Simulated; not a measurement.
Crystal: MnPt.

```
CELL_PARAMETERS angstrom
2.83000 0.00000 0.00000
0.00000 2.83000 0.00000
0.00000 0.00000 3.66000
ATOMIC_POSITIONS crystal
Pt 0.50000 0.50000 0.50000
Mn 0.00000 0.00000 0.00000
```

Base run:

| Property | Result |
| --- | --- |
| Program | unnamed code |
| Functional | LDA |
| Potentials or basis | built-in PAW |
| Cutoff | 420 eV (not typed: the program's choice for these potentials) |
| k mesh | 7 × 7 × 5 |
| Occupations | fermi-dirac, width 0.05 eV |
| Spin | non-collinear spin, ferromagnetic start, spin-orbit coupling |
| Starting moments | [[0.0, 0.0, 0.0], [4.0, 0.0, 0.0]] μB |

Its results: band gap on the k mesh none (metal or under the smearing width); pressure -12.1 GPa; net moment 3.97 μB per cell.

Task: The run is repeated on the same cell with these changes: functional from LDA to PBEsol. What comes out?

Result: Band gap on the k mesh none (metal or under the smearing width); pressure -5.2 GPa; net moment 4.07 μB per cell.

PBEsol binds less tightly than LDA, so the same cell stands under more pressure.

Caveats: the PAW data sets come from PBE, with cores solved anew for the run's functional, which leaves a small shift of forces and pressure; the thresholds are loose for stress.

Wall times with 2 atoms in the input: PBEsol band structure with spin-orbit coupling, 19 s on 2 threads of Intel Xeon Platinum 8488C (Sapphire Rapids); LDA band structure with spin-orbit coupling, 56 s on one thread of Intel Xeon at 2.3 GHz. Each time covers all that its run computed. The hosts were shared, so the times are rough. The program was a development build.
